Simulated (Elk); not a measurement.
## Find the missing element

Cell vectors (Å):

```
3.1680 0.0000 0.0000
0.0000 3.1680 0.0000
0.0000 0.0000 3.1680
```

| atom | a | b | c |
| --- | --- | --- | --- |
| Li | 0.0000 | 0.0000 | 0.0000 |
| X | 0.5000 | 0.5000 | 0.5000 |

Theory: LDA, all-electron APW+lo in Elk 11.2.3 with local patches, scalar-relativistic. k mesh 8×8×8, Fermi-Dirac smearing of 0.027 eV, RKmax 7.5, momentum cutoff 8 bohr⁻¹.

Directional Compton profiles J(p) of the electrons in bands (cores left out) of a crystal in the impulse approximation, Kohn-Sham momentum density, no correlation correction, a cell; Cartesian axes as in the cell vectors.

```json
{
 "Directions": "100, 110, 111"
}
```

| momentum (bohr⁻¹) | profile first (bohr) |
| --- | --- |
| 0 | 7.361 |
| 0.25 | 7.113 |
| 0.5 | 6.129 |
| 0.75 | 5.016 |
| 1 | 4.366 |
| 1.25 | 3.609 |
| 1.5 | 2.882 |
| 1.75 | 2.208 |
| 2 | 1.733 |
| 2.25 | 1.306 |
| 2.5 | 0.957 |
| 2.75 | 0.662 |
| 3 | 0.492 |
| 3.25 | 0.366 |
| 3.5 | 0.272 |
| 3.75 | 0.204 |
| 4 | 0.157 |

Q: All X atoms are one element. Which one was computed?

A: Ag; the crystal is LiAg (Pm-3m).

Limits of these numbers: this read-out of Elk was held against a second program or published values on a few crystals only; momentum cutoff trims the tails of tight shells; anisotropy of a metal carries mesh noise.

The Elk run behind this (2 atoms in its input, one SCF iteration) needed 42 s on one thread of Arm Neoverse V1. Launch command: `OMP_NUM_THREADS=1 elk`. The host was shared with other jobs.
